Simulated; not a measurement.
# A family in space group Fm-3m

Computed with DFT, PBE, all-electron LAPW, scalar-relativistic.

All cells have space group Fm-3m and are held fixed (conventional cell and sites). Prototypes and MP cells are computed structures that needn't be known or stable phases of these compounds. Gaps are the smallest over the k mesh and a high-symmetry path; Bader charges come from PAW runs of the same cells. Open d or f shells run without spin or U come out metallic where the real compound may not be. Semilocal functionals give too small gaps and can close them; gaps under 0.4 eV may also close off the mesh. Rows with a moment start ferromagnetic; other orders may lie lower, and can open a gap.

Spin–orbit coupling is left out, though it moves levels of the heavy atoms by tenths of an eV or more.

Semilocal functionals without a Hubbard term describe localised f shells poorly; where the shell is localised, the real material differs.

LuSe: a = 5.59 Å, b = 5.59 Å, c = 5.59 Å; Lu 4a (0.000 0.000 0.000), Se 4b (0.500 0.000 0.000); 10×10×10 mesh, smearing 0.05 eV, MP-relaxed cell mp-414
EuSe: a = 6.18 Å, b = 6.18 Å, c = 6.18 Å; Eu 4a (0.000 0.000 0.000), Se 4b (0.500 0.000 0.000); 10×10×10 mesh, smearing 0.05 eV, COD 1537358, reported, may be off
GdSe: a = 5.77 Å, b = 5.77 Å, c = 5.77 Å; Gd 4a (0.000 0.000 0.000), Se 4b (0.500 0.000 0.000); 11×11×11 mesh, smearing 0.03 eV, COD 9008640, reported
YbSe: a = 5.87 Å, b = 5.87 Å, c = 5.87 Å; Yb 4a (0.000 0.000 0.000), Se 4b (0.500 0.000 0.000); 11×11×11 mesh, smearing 0.08 eV, COD 1010894, reported, may be off
YSe: a = 5.75 Å, b = 5.75 Å, c = 5.75 Å; Y 4a (0.000 0.000 0.000), Se 4b (0.500 0.000 0.000); 7×7×7 mesh, smearing 0.03 eV, COD 1527462, reported
BeSe: a = 4.92 Å, b = 4.92 Å, c = 4.92 Å; Be 4a (0.000 0.000 0.000), Se 4b (0.500 0.000 0.000); 14×14×14 mesh, smearing 0.05 eV, rocksalt type, relaxed by us

```csv
compound,P (GPa),gap (eV),cell moment (μB),Bader charges (e)
LuSe,2.1,none,unpolarised run,"Lu +1.56, Se -1.56"
EuSe,-1.3,none,7.0,"Eu +1.40, Se -1.40"
GdSe,3.3,none,6.7,"Gd +1.47, Se -1.47"
YSe,0.9,none,unpolarised run,"Y +1.59, Se -1.59"
BeSe,0.0,none,unpolarised run,"Be +1.54, Se -1.54"
```

(1) Predict the row of YbSe (no spin polarisation).

Results:

(1) P (GPa): -0.3, gap (eV): none, Bader charges (e): Yb +1.44, Se -1.44.

Run times: 12 timed runs behind this (inputs of 2 atoms) took 12 s to 3.5 min of wall time each (median 20 s), on one thread (processor not recorded). The program was a development build.
